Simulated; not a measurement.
GaN: what 5 defects on N sites do to their neighbours

Host: GaN (wurtzite type, P6_3mc), a cell from the COD. Each run holds one defect in a supercell and relaxes the ions at the host's lattice; DFT with the program (plane waves and PAW, scalar-relativistic, PBE). Charged cells have a uniform background.

| defect | cell charge | atoms in the cell | neighbours in the host (Å) | after relaxing (Å) | change (%) | gap on the mesh (eV) |
| --- | --- | --- | --- | --- | --- | --- |
| vacancy | +1 | 47 | 4 Ga at 1.93–1.99 | 1.92–1.97 | -0.3 | 2.0 |
| C for N | -1 | 48 | 4 Ga at 1.93–1.99 | ? | ? | ? |
| O for N | 0 | 48 | 4 Ga at 1.93–1.99 | 2.01 | +3.4 | none |
| O for N | +1 | 48 | 4 Ga at 1.93–1.99 | 2.02–2.04 | +4.1 | 1.8 |
| As for N | 0 | 48 | 4 Ga at 1.93–1.99 | 2.22–2.25 | +14.7 | 1.1 |

Task: Estimate the withheld values for C for N (-1).

Result: after relaxing (Å): 1.92; change (%): -1.4; gap on the mesh (eV): 1.5. The neighbours move outwards for O for N (0), O for N (+1) and As for N. They move inwards for C for N (-1). The widest shell is that of As for N (+14.7 %), the tightest that of C for N (-1) (-1.4 %). For O for N the cell charge alone (+0 or +1) moves the mean distance from 2.01 to 2.02 Å.

The perfect cells hold 48 atoms, so the defects feel their images. No gap above 0.1 eV remains in the cell of O for N (0), so the state there may be spread over the cell or only partly filled; the count of electrons, a small gap of the host in PBE or the small cell can cause that. The calculated pressure of the neutral cells reaches 14 GPa. The atoms started on their sites, so minima off the site may be missed. Runs in which the defect rebuilt its surroundings (a neighbour moved by more than 0.75 Å, or the shell split) are left out, so the table shows the tamer cases.

Time and hardware: 5 timed runs behind this (inputs of 47 to 48 atoms) took 2 to 8.8 min of wall time each (median 4.7 min), on 4 threads of various AMD EPYC and Intel Xeon processors. Launch command: `dft run input.yaml --threads 4 --pin off --max-ram 8192MiB --backend cpu --events-out ev --progress --plain --runs-dir out`. The machines were shared with other jobs. The program was a development build.
